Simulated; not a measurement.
# Donors, acceptors and traps in GaP (P6_3mc)

Plane-wave DFT, PBE, scalar-relativistic PAW potentials, cutoff 420 eV, no spin-orbit coupling; collinear spin where a cell may carry moments. Host GaP (P6_3mc), Kohn–Sham gap 1.29 eV. Supercells of the given numbers of host atoms, atoms relaxed at the host's cell, one site and start each; cells this small leave errors of tenths of an eV. Charged cells carry image-charge and alignment terms; levels count from the valence band top.

| defect | host atoms | levels between neighbouring charges (eV) |
| --- | --- | --- |
| Al on a Ga site (b) | 48 | (+1/0) under the valence top, (0/-1) over the conduction bottom |
| As on a P site (b) | 48 | (+1/0) under the valence top, (0/-1) over the conduction bottom |
| Sb on a P site (b) | 48 | (+1/0) under the valence top, (0/-1) over the conduction bottom |
| Ni on a Ga site (b) | 48 | (+1/0) under the valence top, (0/-1) 0.35 |

Q: Which charge does each defect take with the Fermi level 0.1 eV inside either band edge, and what does it do to the carriers?

A: A charge q is lowest where E(q) + qE_F is least, so a level marks the Fermi energy at which two charges cost the same; where a level to a lower charge lies under the one before it, the charge between is skipped.
- Al on a Ga site (b): 0 near the valence top, 0 near the conduction bottom; neutral across this gap.
- As on a P site (b): 0 near the valence top, 0 near the conduction bottom; neutral across this gap.
- Sb on a P site (b): 0 near the valence top, 0 near the conduction bottom; neutral across this gap.
- Ni on a Ga site (b): 0 near the valence top, -1 near the conduction bottom; deep acceptor.

Only the charges computed compete, so others of either sign may be missing and a defect may be amphoteric. A level outside the gap means that the carrier costs less in a host band than on the defect. Shallow levels can't be resolved in cells this small, and a functional that widens the gap moves the band edges away from deep levels, so a level near an edge here may be deep in the real crystal.

Spin-orbit coupling, left out, matters for the members with heavy elements.

Cost: about 220 core-minutes for the runs cited, on Arm Neoverse V2, Arm Neoverse N1, Intel Xeon 6975P-C (Granite Rapids) and other processors (shared hosts).